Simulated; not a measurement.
BaMn2P2:

```
Ba Mn P
1.0
    -2.01850    2.01850    6.53050
     2.01850   -2.01850    6.53050
     2.01850    2.01850   -6.53050
Ba Mn P
1 2 2
Direct
  0.00000 0.00000 0.00000
  0.25000 0.75000 0.50000
  0.75000 0.25000 0.50000
  0.64300 0.64300 0.00000
  0.35700 0.35700 0.00000
```

```yaml
Program: an electronic-structure code
Task: relaxation of cell and atoms
Functional: PBEsol
Dispersion: D3(BJ)
Potentials_or_basis: built-in PAW
Cutoff: "420 eV (not typed: the program's choice for these potentials)"
k_mesh: 9 × 9 × 9
Occupations: fermi-dirac, width 0.05 eV
Spin: collinear spin, ferromagnetic start
Starting_moments: "[0.0, 4.0, 4.0, 0.0, 0.0] μB"
```

At the start: volume 21.29 Å³/atom.

Task: How do energy, volume and symmetry change on relaxing?

Result: It ends after 8 steps and the volume is 17.11 Å³/atom (-19.6 %); space group I4/mmm (No. 139, to 0.05 Å); moment 2.67 μB per cell.

Step by step:
| step | energy change (eV) | largest force (eV/Å) | volume (Å³) |
| --- | --- | --- | --- |
| 1 | 0.0000 | 1.6473 | 106.43 |
| 2 | -1.2080 | 1.4576 | 93.83 |
| 3 | -1.4374 | 1.5751 | 82.40 |
| 4 | -1.6455 | 0.0214 | 85.24 |
| 5 | -1.6498 | 0.0548 | 85.83 |
| 6 | -1.6512 | 0.0162 | 85.52 |
| 7 | -1.6512 | 0.0023 | 85.54 |
| 8 | -1.6493 | 0.0020 | 85.54 |

Final structure:
```yaml
crystal:
  lattice:
    - [-1.85635, 1.85635, 6.20555]
    - [1.85635, -1.85635, 6.20555]
    - [1.85635, 1.85635, -6.20555]
  atoms:
    - { symbol: Ba, position: [0.00000, 0.00000, 0.00000] }
    - { symbol: Mn, position: [0.25000, 0.75000, 0.50000] }
    - { symbol: Mn, position: [0.75000, 0.25000, 0.50000] }
    - { symbol: P, position: [0.65014, 0.65014, 0.00000] }
    - { symbol: P, position: [0.34986, 0.34986, 0.00000] }
```

Caveat: the volume moved by over 15 %; the plane-wave basis is chosen anew once the cell has moved, so the energies of steps on either side of that aren't comparable; the volume moved by -20 % from the deposited cell, more than functionals usually miss; only a ferromagnetic start was run, and an antiferromagnetic order may lie lower in energy; the PAW data sets come from PBE, with cores solved anew for the run's functional, which leaves a small shift of forces and pressure.

The PBEsol+D3(BJ) cell relaxation behind this (5 atoms in its input) needed 5.2 min of wall time on 2 threads of Intel Xeon at 2.5 GHz (Skylake/Cascade Lake), with a peak memory of 0.73 GiB. The command was `dft run input.yaml --threads 2 --pin off --max-ram 5632MiB --backend cpu --events-out ev --progress --plain --runs-dir out`. The host was shared, so the time is rough. The program was a development build.
